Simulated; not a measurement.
**Magnetic states of VSe**

```yaml
crystal:
  lattice:
    - [3.58200, 0.00000, 0.00000]
    - [-1.79100, 3.10210, 0.00000]
    - [0.00000, 0.00000, 5.99200]
  atoms:
    - { symbol: V, position: [0.00000, 0.00000, 0.00000] }
    - { symbol: V, position: [0.00000, 0.00000, 0.50000] }
    - { symbol: Se, position: [0.33333, 0.66667, 0.25000] }
    - { symbol: Se, position: [0.66667, 0.33333, 0.75000] }
```

Method: PBE, PAW datasets, plane waves to 420 eV, 11×11×6 Γ-centred mesh, fermi-dirac occupations of width 0.050 eV. The atoms are fixed and numbered as listed; spin is collinear, without spin-orbit coupling.

The cycle has several fixed points for this cell. Moments (μB):

| state | V1 | V2 | other atoms together | size of the net moment a cell |
| --- | --- | --- | --- | --- |
| A | 0.00 | 0.00 | 0.00 | 0.00 |
| B | 1.76 | 1.76 | -0.06 | 4.14 |
| C | 1.74 | -1.74 | 0.00 | 0.00 |

Site moments are taken in small spheres that don't touch (radius about 0.4 of the atom's shortest bond), so those of the magnetic atoms read low, and they needn't add up to the net moment. State A was run without spin polarisation.

**Question.** What is the order in energy at zero smearing?

**Answer.** State B (parallel moments) comes first by a margin too small to trust; C (antiparallel, compensated) lies 3.7 meV above it, A (without moments) lies 65 meV above it, all counted an atom of the cell. The two lowest differ by only 7.3 meV for each atom with a column above, which mesh or functional could overturn.

**Question.** How much does the cell gain by forming moments?

**Answer.** 65 meV an atom of the cell, or 130 meV for each V atom, against state A, which has none. In a metal like this the level decides whether moments form at all, so this is no ordering energy.

The cell is that of a Crystallography Open Database entry, unchanged.

Caveats: only orders that fit this cell and collinear spins were tried, so the true order may need a larger cell or canted moments; atoms and cell are not relaxed, and each state would relax in its own way; semilocal functionals without U often misplace the states of 3d oxides, halides and chalcogenides; a gapless lowest state in a 3d oxide, halide or chalcogenide is often a failure of the level, in order as well as gap; the k mesh is coarse, so differences of a few meV are uncertain where a state is a metal; at this level the entry's cell stands at +5 GPa (positive in compression); one start a pattern, so a lower state of the same pattern may exist.
